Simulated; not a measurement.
# TaO2F: the cost of one run

Method: DFT PBE, scalar-relativistic, plane waves, PAW.

## (1) The starting structure

Symmetry: P4/mmm, No. 123, tetragonal system. Conventional cell: a = 3.889 Å, b = 3.889 Å, c = 4.109 Å, α = 90.00°, β = 90.00°, γ = 90.00°. Ta (site symmetry 4/mmm) has 4 O at 1.94 Å and 2 F at 2.05 Å as nearest neighbours. Around O (site symmetry mmm) lie 2 Ta at 1.94 Å. F (site symmetry 4/mmm) has 2 Ta at 2.05 Å as nearest neighbours.

Structure file:

```
CELL_PARAMETERS angstrom
3.88904 3.88904 -4.10910
-3.88904 3.88904 4.10910
3.88904 -3.88904 4.10910
ATOMIC_POSITIONS crystal
Ta 0.00000 0.00000 0.00000
Ta 0.00000 0.50000 0.50000
Ta 0.50000 0.50000 0.00000
Ta 0.50000 0.00000 0.50000
O 0.25000 0.25000 0.00000
O 0.25000 0.75000 0.50000
O 0.75000 0.75000 0.00000
O 0.75000 0.25000 0.50000
O 0.25000 0.00000 0.25000
O 0.25000 0.50000 0.75000
O 0.75000 0.50000 0.25000
O 0.75000 0.00000 0.75000
F 0.00000 0.25000 0.25000
F 0.00000 0.75000 0.75000
F 0.50000 0.75000 0.25000
F 0.50000 0.25000 0.75000
```

It goes back to an entry of the Materials Project, which need not be the stable form.

The cell is taken as given, not relaxed at this level.

## (2) The perfect supercell on the trajectory's mesh

input.yaml reads:

```yaml
crystal:
  lattice:
    - [3.88904, 3.88904, -4.109096]
    - [-3.88904, 3.88904, 4.109096]
    - [3.88904, -3.88904, 4.109096]
  atoms:
    - { symbol: Ta, position: [0.0, 0.0, 0.0] }
    - { symbol: Ta, position: [0.0, 0.5, 0.5] }
    - { symbol: Ta, position: [0.5, 0.5, 0.0] }
    - { symbol: Ta, position: [0.5, 0.0, 0.5] }
    - { symbol: O, position: [0.25, 0.25, 0.0] }
    - { symbol: O, position: [0.25, 0.75, 0.5] }
    - { symbol: O, position: [0.75, 0.75, 0.0] }
    - { symbol: O, position: [0.75, 0.25, 0.5] }
    - { symbol: O, position: [0.25, 0.0, 0.25] }
    - { symbol: O, position: [0.25, 0.5, 0.75] }
    - { symbol: O, position: [0.75, 0.5, 0.25] }
    - { symbol: O, position: [0.75, 0.0, 0.75] }
    - { symbol: F, position: [0.0, 0.25, 0.25] }
    - { symbol: F, position: [0.0, 0.75, 0.75] }
    - { symbol: F, position: [0.5, 0.75, 0.25] }
    - { symbol: F, position: [0.5, 0.25, 0.75] }
  symmetry: { detect: false }
basis:
  ecutwfc: 420
kpoints:
  mp_grid: { grid: [2, 2, 2], shift: [0.5, 0.5, 0.5] }
hamiltonian:
  xc: pbe
scf:
  occupations: { method: gaussian, width: 0.1 }
output:
  forces: true
  stress: true
  eigenvalues: true
```

The run is started by

```sh
$ dft run input.yaml --threads 4 --pin off --max-ram 5120MiB --backend cpu --events-out ev --progress --plain --runs-dir out
```

Q: Estimate wall time and peak memory on 4 threads of Intel Xeon Platinum 8488C (Sapphire Rapids), shared host.

About 3.2 s, with a peak of 0.7 GiB.
